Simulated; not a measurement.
# SiO2: rattled cells

Aim: for SiO2, compute energies and forces of randomly disturbed cells.

Computed with an electronic-structure code (DFT PBE, scalar-relativistic, plane waves, PAW, unless a step's input says otherwise).

3 further runs of the same task are left out: 1 that didn't finish, 2 set aside as unsound or not needed. Runs told in other sessions of the task aren't counted.

### 1 The system as given

It takes space group I-42d (No. 122, tetragonal). Conventional cell: a = 5.027 Å, b = 5.027 Å, c = 7.379 Å, α = 90.00°, β = 90.00°, γ = 90.00°. Si (site symmetry -4) is surrounded by 4 O at 1.63 Å. Around O (site symmetry 2) lie 2 Si at 1.63 Å.

Coordinates:

```xyz
6
Lattice="-2.5134 2.5134 3.6894 2.5134 -2.5134 3.6894 2.5134 2.5134 -3.6894" Properties=species:S:1:pos:R:3 pbc="T T T"
Si    0.0000    0.0000    0.0000
Si    0.0000    2.5134    1.8447
O     1.2567    2.9759    2.7670
O     0.4625    1.2567    0.9223
O    -1.2567    2.0509    2.7670
O    -0.4625    3.7701    0.9223
```

This cell was relaxed beforehand with the same method: volume 15.54 Å³/atom, gap on the mesh 5.73 eV.

### 2 The reference cell

The reference gives a free energy of -3548.2095 eV, pressure 0.01 GPa, largest force 0.000 eV/Å and gap on the mesh 5.73 eV. It was computed beforehand with the settings of the runs below.

### 3 The scan: rattled cells

All atoms are moved at random with no net shift, in some cells together with a random strain.

### 4 rms move = 0.366 Å

input.yaml reads:

```yaml
crystal:
  lattice:
    - [-2.4114660376, 2.5279371084, 3.7143752509]
    - [2.5373867668, -2.4308048311, 3.7339871652]
    - [2.4764827535, 2.4958215469, -3.6482046241]
  atoms:
    - { symbol: Si, position: [-0.0619685398, -0.0579316985, -0.1006450992] }
    - { symbol: Si, position: [0.7155238529, 0.169835741, 0.4088892175] }
    - { symbol: O, position: [0.9893716953, 0.6760280952, 0.9280415528] }
    - { symbol: O, position: [0.4013588387, 0.2661168745, 0.4520797086] }
    - { symbol: O, position: [0.8507731207, 0.1105890294, 0.189356368] }
    - { symbol: O, position: [0.8549410322, 0.0853619584, 0.6222782523] }
basis:
  ecutwfc: 420
kpoints:
  mp_grid: { grid: [6, 6, 6] }
hamiltonian:
  xc: pbe
scf:
  occupations: { method: gaussian, width: 0.05 }
output:
  forces: true
  stress: true
  eigenvalues: true
```

Started as:

```console
> dft run input.yaml --threads 1 --pin off --max-ram 2560MiB --backend cpu --events-out ev --progress --plain --runs-dir out
```

What it wrote, shortened:

```text
Warning: RAYON_NUM_THREADS=1 ignored (pool sized by the plan → 1); use --threads N
[...]
Pseudopotentials: kind: paw
Pseudopotential: Si, paw, valence charge 4, recommended cutoff 420 eV (normal), Si.paw
Pseudopotential: O, paw, valence charge 6, recommended cutoff 420 eV (normal), O.paw
Functional definition: PBE
[...]
Crystal: 6 atoms, lattice volume = 93.748 Å³
Basis set: ecut = 420 eV, 1859 PW (Γ), exchange–correlation on 72×72×72 points (8 copies of the dense FFT grid, shifted against one another)
Bands: 22, of which v1, the nominal top of the filled ones, is band 16 counted from 1 (15 counted from 0)
Symmetry: 1 space group operations
Space group: P1 (ITA 1), of the structure as read, at distance tolerance 4.5e-5 Å
k-points: 112 of 216 (time reversal used)
[...]
SCF iter   1: F=—  HF=-3535.531685 eV  |F-HF|=—  |Δ(HF+E_count)|=         —  Δρ=6.64e-3  dr2=2.95e-2  ethr=1.77e-3  ⟨swp⟩=7.6  Hψ=15714  notcnv=0  defer=7
[...]
SCF iter   8: F=-3535.531414 eV  HF=-3535.531414 eV  |F-HF|=2.55e-8  |Δ(HF+E_count)|=   2.78e-7  Δρ=1.05e-5  dr2=5.39e-8  ethr=3.13e-10  ⟨swp⟩=7.5  Hψ=12690  notcnv=0
[...]
SCF converged after 8 iterations
Free energy (F): -3535.531414 eV
[...]
E sigma→0 (E₀):  -3535.531414 eV
Fermi energy:    3.300662 eV
[...]
--- Forces (eV/Å), atoms counted from 1 ---
  atom   1  Si     4.30020434    -1.64382221     7.72430811
  atom   2  Si     8.91118828   -33.97814898    13.18394939
  atom   3  O     -8.16314764     3.04329646    -3.90367200
  atom   4  O     -3.99997017    -1.77385403     2.71242171
  atom   5  O      1.04225150    -4.23878668     2.32244819
  atom   6  O     -2.09024187    38.59122909   -22.03926767
[...]
--- Stress (GPa, compression-positive) ---
       16.520457     -14.148132       1.108120
      -14.148150      65.628313     -39.576164
        1.108131     -39.576162      28.557677
  P = ⅓ Tr σ = 36.9021 GPa (369.021 kbar)
--- Band table (eV; the first three rows and the last of 112) ---
  k-point 0: bands = ["-19.9096", "-18.1372", "-15.9692", "-13.9929", "-8.6690", "-5.6843", "-4.4271", "-4.2622", "-2.4119", "-1.7277", "-1.4210", "-0.9856", "-0.0040", "0.8435", "1.3284", "2.1589", "4.4366", "6.8831", "8.1739", "8.9830", "10.0465"]
[...]
```

Wall time 21 s (1 thread of Arm Neoverse V2, shared host); peak memory 0.43 GiB.

### 5 Point rms move = 0.262 Å

input.yaml reads:

```yaml
crystal:
  lattice:
    - [-2.5148767232, 2.5306490494, 3.6260271158]
    - [2.6071232525, -2.6117557259, 3.7441226715]
    - [2.4372162452, 2.5340952478, -3.6812804236]
  atoms:
    - { symbol: Si, position: [0.0056729367, 0.0175226943, 0.0054691492] }
    - { symbol: Si, position: [0.7379422191, 0.2676050873, 0.5020883026] }
    - { symbol: O, position: [0.9438747237, 0.5533000339, 0.7967903639] }
    - { symbol: O, position: [0.3463660447, 0.182356304, 0.2890055355] }
    - { symbol: O, position: [0.8643003131, 0.1262968625, 0.1980256692] }
    - { symbol: O, position: [0.8518437627, 0.1029190179, 0.7086209797] }
basis:
  ecutwfc: 420
kpoints:
  mp_grid: { grid: [6, 6, 6] }
hamiltonian:
  xc: pbe
scf:
  occupations: { method: gaussian, width: 0.05 }
output:
  forces: true
  stress: true
  eigenvalues: true
```

Started as:

```console
> dft run input.yaml --threads 1 --pin off --max-ram 2560MiB --backend cpu --events-out ev --progress --plain --runs-dir out
```

What it wrote, shortened:

```text
Warning: RAYON_NUM_THREADS=1 ignored (pool sized by the plan → 1); use --threads N
[...]
[... 4 set-up lines as earlier in the session ...]
[...]
Crystal: 6 atoms, lattice volume = 94.100 Å³
Basis set: ecut = 420 eV, 1861 PW (Γ), exchange–correlation on 72×72×72 points (8 copies of the dense FFT grid, shifted against one another)
Bands: 22, of which v1, the nominal top of the filled ones, is band 16 counted from 1 (15 counted from 0)
[... 2 set-up lines as earlier in the session ...]
k-points: 112 of 216 (time reversal used)
[...]
SCF iter   1: F=—  HF=-3540.982633 eV  |F-HF|=—  |Δ(HF+E_count)|=         —  Δρ=3.16e-3  dr2=6.11e-3  ethr=1.77e-3  ⟨swp⟩=7.3  Hψ=16291  notcnv=0  defer=15
[...]
SCF iter   7: F=-3540.985475 eV  HF=-3540.985475 eV  |F-HF|=1.48e-8  |Δ(HF+E_count)|=   1.49e-7  Δρ=6.45e-6  dr2=3.21e-8  ethr=3.13e-10  ⟨swp⟩=9.0  Hψ=10943  notcnv=0
[...]
SCF converged after 7 iterations
Free energy (F): -3540.985475 eV
[...]
E sigma→0 (E₀):  -3540.985475 eV
Fermi energy:    3.370956 eV
[...]
--- Forces (eV/Å), atoms counted from 1 ---
  atom   1  Si   -12.45990522    -6.13591985     1.16976424
  atom   2  Si   -19.27555150    -8.41712857   -12.09168094
  atom   3  O     22.18497288     6.94969371    17.81798271
  atom   4  O      0.11538052     8.79157924     7.24594480
  atom   5  O     12.49043921    -2.60817654   -11.59505299
  atom   6  O     -3.05555416     1.41980014    -2.54711416
[...]
--- Stress (GPa, compression-positive) ---
       46.202286      17.648524       9.403136
       17.648520      28.257335      25.232140
        9.403112      25.232125      40.247083
  P = ⅓ Tr σ = 38.2356 GPa (382.356 kbar)
--- Band table (eV; the first three rows and the last of 112) ---
[... band rows left out ...]
[...]
```

It took 19 s on 1 thread of Arm Neoverse V2, shared host; peak memory 0.43 GiB.

### 6 Variant: xc r2scan, n_extra_bands 8, ecutwfc left out

Changes to input.yaml since step 5:

```diff
@@ -12,4 +12,2 @@
     - { symbol: O, position: [0.8518437627, 0.1029190179, 0.7086209797] }
-basis:
-  ecutwfc: 420
 kpoints:
@@ -17,8 +15,9 @@
 hamiltonian:
-  xc: pbe
+  xc: r2scan
 scf:
   occupations: { method: gaussian, width: 0.05 }
+  n_extra_bands: 8
 output:
   forces: true
+  eigenvalues: true
   stress: true
-  eigenvalues: true
```

Started as:

```console
> dft run input.yaml --threads 1 --pin off --max-ram 2560MiB --backend cpu --events-out ev --progress --plain --runs-dir out
```

What it wrote, shortened:

```text
Warning: RAYON_NUM_THREADS=1 ignored (pool sized by the plan → 1); use --threads N
scf.n_extra_bands = 8 over 16 filled bands (N_el = 32.0): the run solves 24 bands
[...]
[... 1 set-up line as earlier in the session ...]
Pseudopotential: Si, paw, valence charge 4, recommended cutoff 500 eV (meta_gga), Si.paw
Pseudopotential: O, paw, valence charge 6, recommended cutoff 500 eV (meta_gga), O.paw
Functional definition: r2SCAN
[...]
Crystal: 6 atoms, lattice volume = 94.100 Å³
Basis set: ecut = 500 eV, 2401 PW (Γ), exchange–correlation on 160×160×160 points (64 copies of the dense FFT grid, shifted against one another)
Bands: 24, of which v1, the nominal top of the filled ones, is band 16 counted from 1 (15 counted from 0)
[... 2 set-up lines as earlier in the session ...]
k-points: 112 of 216 (time reversal used)
[...]
SCF iter   8: F=-3552.994408 eV  HF=-3552.994408 eV  |F-HF|=4.36e-9  |Δ(HF+E_count)|=   5.10e-8  Δρ=4.38e-6  dr2=1.12e-8  dr2_τ=1.85e-9  ethr=3.13e-10  ⟨swp⟩=11.6  Hψ=13713  notcnv=0
[...]
SCF converged after 8 iterations
Free energy (F): -3552.994408 eV
[...]
E sigma→0 (E₀):  -3552.994408 eV
Fermi energy:    3.244837 eV
[...]
--- Forces (eV/Å), atoms counted from 1 ---
  atom   1  Si   -12.08625172    -6.10740116     1.24122011
  atom   2  Si   -19.23178294    -8.12603043   -12.12856185
  atom   3  O     22.17008565     6.57522852    17.83998673
  atom   4  O     -0.11617574     8.77028573     7.29809948
  atom   5  O     12.38266036    -2.59322046   -11.63674035
  atom   6  O     -3.11855186     1.48114050    -2.61404168
[...]
--- Stress (GPa, compression-positive) ---
       42.805605      17.611715       9.624778
       17.611717      24.033705      25.121565
        9.624783      25.121582      36.639050
  P = ⅓ Tr σ = 34.4928 GPa (344.928 kbar)
--- Band table (eV; the first three rows and the last of 112) ---
[... band rows left out ...]
[...]
```

Run time: 52 s. Hardware: 1 thread of Arm Neoverse V2, shared host; peak memory 0.67 GiB.

| run | ending | energy change | pressure (GPa) | gap (eV) | force (eV/Å) | cycles | time |
| --- | --- | --- | --- | --- | --- | --- | --- |
| step 5 | converged | - | 38.2 | 4.91 | 29.29 | 7 | 19 s |
| variant | converged | not comparable | 34.5 | 5.52 | 29.21 | 8 | 52 s |

After a change of functional the difference of the totals has no physical meaning; the pressure goes from 38.2 to 34.5 GPa, the gap on the mesh goes from 4.91 to 5.52 eV and the largest force goes from 29.29 to 29.21 eV/Å. The cutoff changed too. Cost: 8 SCF cycles against 7, 52 s against 19 s.

### 7 rms move = 0.241 Å

input.yaml reads:

```yaml
crystal:
  lattice:
    - [-2.5236342955, 2.3383306466, 3.6042877537]
    - [2.4696989649, -2.5082775146, 3.683319733]
    - [2.564879939, 2.5495231581, -3.7200627677]
  atoms:
    - { symbol: Si, position: [-0.0141172374, 0.0218206504, 0.0344275523] }
    - { symbol: Si, position: [0.7214762125, 0.1876440662, 0.5022167331] }
    - { symbol: O, position: [0.9619359421, 0.6567785614, 0.8235606331] }
    - { symbol: O, position: [0.4072478323, 0.2218074015, 0.3492938873] }
    - { symbol: O, position: [0.7910839524, 0.1009752701, 0.0987623933] }
    - { symbol: O, position: [0.8823732982, 0.0609740504, 0.6917388009] }
basis:
  ecutwfc: 420
kpoints:
  mp_grid: { grid: [6, 6, 6] }
hamiltonian:
  xc: pbe
scf:
  occupations: { method: gaussian, width: 0.05 }
output:
  forces: true
  stress: true
  eigenvalues: true
```

Started as:

```console
> dft run input.yaml --threads 1 --pin off --max-ram 2560MiB --backend cpu --events-out ev --progress --plain --runs-dir out
```

What it wrote, shortened:

```text
[...]
SCF converged after 8 iterations
Free energy (F): -3534.118219 eV
[...]
E sigma→0 (E₀):  -3534.118219 eV
Fermi energy:    3.841252 eV
[...]
--- Forces (eV/Å), atoms counted from 1 ---
  atom   1  Si   -39.90728292    21.55735132    29.54393032
  atom   2  Si     0.99415246    -4.97172838    18.35953660
  atom   3  O     -4.44065684     1.73063009    -2.95589334
  atom   4  O      4.75928663   -13.41777963    -6.15460827
  atom   5  O     42.48258614   -20.03187605   -32.22791520
  atom   6  O     -3.88816623    15.13343977    -6.56492341
[...]
--- Stress (GPa, compression-positive) ---
       63.756176     -56.036969     -47.416824
      -56.036933      85.188809      18.751328
      -47.416783      18.751313      44.253376
  P = ⅓ Tr σ = 64.3995 GPa (643.995 kbar)
--- Band table (eV; the first three rows and the last of 112) ---
  k-point 0: bands = ["-19.4595", "-17.7086", "-17.5256", "-14.5275", "-8.0155", "-5.3073", "-4.1651", "-4.0861", "-2.4277", "-2.0288", "-1.8654", "-1.4031", "-0.6143", "-0.2921", "1.6019", "1.8943", "5.7570", "8.9052", "9.6369", "10.9615", "12.4119"]
[...]
```

Run time: 19 s. Hardware: 1 thread of Arm Neoverse V2, shared host; peak memory 0.42 GiB.

### 8 rms move = 0.055 Å

input.yaml reads:

```yaml
crystal:
  lattice:
    - [-2.5880331428, 2.3828417832, 3.6427930548]
    - [2.5087615123, -2.4351779106, 3.6244434478]
    - [2.5957598497, 2.4429046175, -3.6784466444]
  atoms:
    - { symbol: Si, position: [0.0131718437, 0.0111555768, 0.0079011131] }
    - { symbol: Si, position: [0.7504979457, 0.26058406, 0.4956524091] }
    - { symbol: O, position: [0.9633013668, 0.6259423715, 0.8475279466] }
    - { symbol: O, position: [0.3748332184, 0.2117880511, 0.3407245816] }
    - { symbol: O, position: [0.7687288798, 0.1127012263, 0.1488611235] }
    - { symbol: O, position: [0.8794667454, 0.0278287143, 0.6593328261] }
basis:
  ecutwfc: 420
kpoints:
  mp_grid: { grid: [6, 6, 6] }
hamiltonian:
  xc: pbe
scf:
  occupations: { method: gaussian, width: 0.05 }
output:
  forces: true
  stress: true
  eigenvalues: true
  write_density: true
  write_potential: true
  elf: true
  volumetric_format: npy
```

Started as:

```console
> dft run input.yaml --threads 1 --pin off --max-ram 2560MiB --backend cpu --events-out ev --progress --plain --runs-dir out
```

What it wrote, shortened:

```text
Warning: RAYON_NUM_THREADS=1 ignored (pool sized by the plan → 1); use --threads N
[...]
[... 4 set-up lines as earlier in the session ...]
[...]
Crystal: 6 atoms, lattice volume = 89.492 Å³
Basis set: ecut = 420 eV, 1761 PW (Γ), exchange–correlation on 72×72×72 points (8 copies of the dense FFT grid, shifted against one another)
Bands: 22, of which v1, the nominal top of the filled ones, is band 16 counted from 1 (15 counted from 0)
[... 2 set-up lines as earlier in the session ...]
k-points: 112 of 216 (time reversal used)
[...]
SCF iter   1: F=—  HF=-3547.636911 eV  |F-HF|=—  |Δ(HF+E_count)|=         —  Δρ=1.18e-3  dr2=4.05e-4  ethr=1.77e-3  ⟨swp⟩=6.9  Hψ=15037  notcnv=0  defer=9
[...]
SCF iter   6: F=-3547.640030 eV  HF=-3547.640030 eV  |F-HF|=2.50e-8  |Δ(HF+E_count)|=   2.82e-7  Δρ=1.36e-5  dr2=9.26e-8  ethr=3.13e-10  ⟨swp⟩=14.5  Hψ=19659  notcnv=0
[...]
SCF converged after 6 iterations
Free energy (F): -3547.640030 eV
[...]
E sigma→0 (E₀):  -3547.640030 eV
Fermi energy:    3.797109 eV
[...]
--- Forces (eV/Å), atoms counted from 1 ---
  atom   1  Si    -0.38263903    -3.14348037    -4.88866243
  atom   2  Si    -1.45069889     2.32239787    -0.31657775
  atom   3  O      0.85668154     0.38894490     0.93426362
  atom   4  O      1.92943371     2.19133031     1.46923801
  atom   5  O     -0.91914036     0.16531882     1.35775377
  atom   6  O     -0.03355563    -1.92448762     1.44402304
[...]
--- Stress (GPa, compression-positive) ---
        0.177864       5.264419       3.143992
        5.264408      15.867103       7.454817
        3.143981       7.454817       7.190746
  P = ⅓ Tr σ = 7.7452 GPa (77.452 kbar)
--- Band table (eV; the first three rows and the last of 112) ---
[... band rows left out ...]
[...]
```

Run time: 24 s. Hardware: 1 thread of Arm Neoverse V2, shared host; peak memory 0.43 GiB.

Density in a lattice plane of the grid's cell (edges 5.06 and 5.12 Å, at 0.011 of the third edge), which holds Si and O.

Ten even steps from ' ' (0.00 e/Å³) to '@' (7.33 e/Å³):
```
                              ........          
                                                
....                                        ....
::..                                    ....::::
--..                                  ..::==++==
--..                                ..::++##%%**
::                                  ::++%%@@%%++
                                  ..--**%%%%++::
                                  ..--==++==::  
                                  ..::::....    
                                                
                                                
                                                
                                                
                                                
            ....                  ....::....    
          ....                  ..::----::..    
                              ..::==++==::..    
                              ::--====--....    
                            ..::----::....      
```
Columns run along the first of these edges and rows up along the second, over one cell in 24 and 20 even steps from the bottom left corner. Atoms in the plane (fractional): Si at (0.01, 0.01), O at (0.88, 0.66).

ELF in the same plane.

Ten even steps from '0' (0.00) to '9' (0.86):
```
211111100003789999875211
444311000014788876532234
887421000024676542124688
998631000013443111368999
998641000001110013689988
998631000000000136898668
997520000000000368985369
975200000000001479986689
642000000000002579988998
200000000000002479999875
000000011211001468876421
000000123432111245432100
210001355654211122111222
311123567765321112345554
421235788765311246788776
421257888764212578999887
311357887642125899999987
101257776420147999899985
121246653100369999999862
420123321001589999998621
```
Columns run along the first of these edges and rows up along the second, over one cell in 24 and 20 even steps from the bottom left corner. Atoms in the plane (fractional): Si at (0.01, 0.01), O at (0.88, 0.66).

Both are smooth fields of the valence electrons: close to the nuclei they are not physical.

The highest ELF values outside the cores: 0.86 in the shell around O, 0.6 Å from O; 0.86 beside O, off the lines to its neighbours, 0.7 Å from O; 0.86 on the O–Si line, 0.7 Å from O.

[end of part 1 of 2]
